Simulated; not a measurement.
# Trial structures of MgSe

MgSe was placed in 11 structures, taken from a database of computed structures, borrowed from other compounds or built from prototypes, and relaxed with PBEsol and then r2SCAN+rVV10 in a plane-wave code, symmetry kept. Energies are static, from a final single point; gaps are the least over its mesh and special points. Computed values for non-magnetic cells; some structures come from databases, others from prototypes and may be hypothetical.

| start | ends in | volume (Å³/atom) | energy, r2SCAN+rVV10 (meV/atom) | gap, r2SCAN+rVV10 (eV) | shaken (PBEsol) |
| --- | --- | --- | --- | --- | --- |
| zincblende | F-43m | 26.04 | 24 | 3.31 | returns (8 atoms) |
| database cell F-43m (2 atoms) | F-43m | 26.04 | 24 | 3.31 | returns (16 atoms) |
| database cell P6_3mc (4 atoms) | P6_3mc | 26.04 | 19 | 3.33 | returns (16 atoms) |
| wurtzite | P6_3mc | 26.04 | 19 | 3.32 | returns (8 atoms) |
| FeSi type (No. 198) | Fm-3m | 20.28 | 0 | 2.47 | returns (16 atoms) |
| rocksalt | Fm-3m | 20.29 | 0 | 2.47 | returns (8 atoms) |
| database cell Fm-3m (2 atoms) | Fm-3m | 20.29 | 0 | 2.47 | returns (16 atoms) |
| TlCl type (No. 63) | Cmcm | 23.18 | 143 | 2.84 | falls 135 meV |
| BN type (No. 160) | F-43m | 26.04 | 24 | 3.31 | returns (16 atoms) |
| CdTe type (No. 36) | P6_3mc | 26.04 | 19 | 3.32 | returns (16 atoms) |
| 4H polytype | P6_3mc | 26.03 | 21 | 3.32 | returns (8 atoms) |

Energies count from the lowest cell; the last column tells what a randomly displaced small cell does when relaxed without symmetry, which tests only the distortions that fit it.

Of the symmetric cells the lowest is the one started from database cell Fm-3m (2 atoms), which ends in Fm-3m (No. 225), 19 meV an atom below the next (database cell P6_3mc (4 atoms)). With PBEsol some shaken cells land within 15 meV an atom of the lowest symmetric one. Other structures, not tried here, could lie lower.

The start from rocksalt, FeSi type (No. 198) relaxes into the same structure as database cell Fm-3m (2 atoms). The start from wurtzite, CdTe type (No. 36) relaxes into the same structure as database cell P6_3mc (4 atoms). The start from database cell F-43m (2 atoms), BN type (No. 160) relaxes into the same structure as zincblende. The falls are PBEsol's, in meV an atom on the shaken cell's own mesh; a cell that falls isn't a minimum, and its place in the table may change once it distorts.

The cells in order of energy (the first three):
- database cell Fm-3m (2 atoms): Fm-3m, 20.29 Å³ an atom. Around Mg lie 6 Se at 2.73 Å; around Se lie 6 Mg at 2.73 Å.
- database cell P6_3mc (4 atoms): P6_3mc, 26.04 Å³ an atom. Mg has 4 Se at 2.57 Å; Se has 4 Mg at 2.57 Å.
- 4H polytype: P6_3mc, 26.03 Å³ an atom. Mg has 4 Se at 2.56–2.57 Å; Mg has 4 Se at 2.57 Å; Se has 4 Mg at 2.57 Å; Se has 4 Mg at 2.56–2.57 Å.

The lowest symmetric cell:
```yaml
crystal:
  lattice:
    - [0.00000, 2.72761, 2.72761]
    - [2.72761, 0.00000, 2.72761]
    - [2.72761, 2.72761, 0.00000]
  atoms:
    - { symbol: Mg, position: [0.00000, 0.00000, 0.00000] }
    - { symbol: Se, position: [0.50000, 0.50000, 0.50000] }
```

Spin-orbit coupling is left out.

Wall time of the runs: r2SCAN+rVV10 single point (11 runs, 2 to 8 atoms), 2.9 to 37 s each on 2 to 4 threads; r2SCAN+rVV10 relaxation (11 runs, 2 to 8 atoms), 5 to 56 s each on 2 to 4 threads; PBEsol relaxation (22 runs, 2 to 16 atoms), 1 s to 3.6 min each on 2 to 4 threads, plus one NVIDIA H100 GPU for 7 of the runs. They ran on 2 to 4 threads of various AMD EPYC, Arm Neoverse and Intel Xeon processors, plus one NVIDIA H100 GPU for 7 of the runs. The times give a sense of scale, and aren't a controlled comparison. The hosts were shared, and the program was a development build.
